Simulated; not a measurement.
Nb as a host for H

The calculation used DFT PBE, scalar-relativistic, plane waves, PAW.

Settings: cutoff 420 eV, Γ-centred mesh 14×14×14 on the computed 1-atom cell, Gaussian smearing of 0.10 eV; no spin polarisation for the host; each changed cell takes a mesh and smearing chosen by its own gap and starts from the host's moments or customary ones, or runs without spin. Cells and atoms are relaxed to the nearest stationary point that keeps the symmetry of their start (forces under 0.02 to 0.04 eV/Å, stress under 0.1 to 0.2 GPa); energies are at zero smearing, without zero-point or thermal terms.

Relaxed host (gap on the mesh 0 eV):

```yaml
crystal:
  lattice:
    - [0.00000, 2.10884, 2.10884]
    - [2.10884, 0.00000, 2.10884]
    - [2.10884, 2.10884, 0.00000]
  atoms:
    - { symbol: Nb, position: [0.00000, 0.00000, 0.00000] }
```

Cases: (1) 1 H in a 1×1×1 repeat of the cell, at (0.500 0.500 0.500) in fractions of that repeat, 2.11 Å from the nearest atom of the relaxed host; (2) 1 H in a 2×2×2 repeat of the cell, at (0.250 0.250 0.250) in fractions of that repeat, 2.11 Å from the nearest atom of the relaxed host.

The table gives the energy per H taken from half an H2 molecule (negative: uptake is favourable), the swelling and the final surroundings.

| case | formula | energy per H (eV) | ΔV (%) | principal strains (%) | nearest host atoms of the first H | gap (eV) |
| --- | --- | --- | --- | --- | --- | --- |
| 1 | NbH | -0.56 | +7.7 | +2.5 +2.5 +2.5 | 6 (Nb) from 2.16 Å | 0 |
| 2 | Nb8H | -0.47 | +1.5 | +0.5 +0.5 +0.5 | 6 (Nb) from 2.14 Å | 0 |

Each ion keeps what symmetry its start has, so a lower place off a symmetric site can be missed, above all for H.

Relaxed structure of case 1, the lowest per ion:

```
Nb H
1.0
     0.00000    2.16189    2.16189
     2.16189    0.00000    2.16189
     2.16189    2.16189    0.00000
Nb H
1 1
Direct
  0.00000 0.00000 0.00000
  0.50000 0.50000 0.50000
```

This form of Nb (Fm-3m) lies 0.33 eV/atom over the element's standard state.

Cost: 5 runs of about 2.7 core-minutes in all, on Arm Neoverse V2 (shared hosts).